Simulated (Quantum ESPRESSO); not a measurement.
The system is CsAu.

```xyz
2
Lattice="4.2580 0.0000 0.0000 0.0000 4.2580 0.0000 0.0000 0.0000 4.2580" Properties=species:S:1:pos:R:3 pbc="T T T"
Au    0.0000    0.0000    0.0000
Cs    2.1290    2.1290    2.1290
```

```yaml
Program: Quantum ESPRESSO 7.5
Task: single point
Functional: PBE
Potentials_or_basis: SSSP 1.3 efficiency PBE
Cutoff: 816 eV
Density_cutoff: 5987 eV
k_mesh: 6 × 6 × 6
Occupations: fermi-dirac, width 0.05 eV
Spin: no spin polarisation
```

On this cell: pressure 0.9 GPa; largest force zero by symmetry; band gap on the k mesh 0.99 eV, indirect (least direct gap 1.60 eV).

The same run follows on a disturbed copy (atoms moved at random, drawn with an rms of 0.05 Å):

```
CELL_PARAMETERS angstrom
4.25800 0.00000 0.00000
0.00000 4.25800 0.00000
0.00000 0.00000 4.25800
ATOMIC_POSITIONS crystal
Au 0.99058 0.99502 0.00343
Cs 0.50169 0.50580 0.48972
```

Q: What does the disturbed cell give?

A: The energy moves by +1.8 meV/atom; pressure 0.9 GPa; largest force 0.081 eV/Å; band gap on the k mesh 1.01 eV, indirect (least direct gap 1.61 eV).

Forces in eV/Å, atoms in the order of the input:
```
Au   0.044  0.042 -0.054
Cs  -0.044 -0.042  0.054
```

Caveats: spin-orbit coupling is left out, which moves the levels of the heavy elements.

A k mesh can miss the band edges.

Of two timed runs behind this (PBE single point; inputs of 2 atoms), the shorter needed 37 s of wall time and the longer 2.4 min, on one thread of Arm Neoverse V1. Launch command of the longer: `OMP_NUM_THREADS=1 pw.x -in pw.in > pw.out`. The hosts were shared with other jobs, which can slow a run.
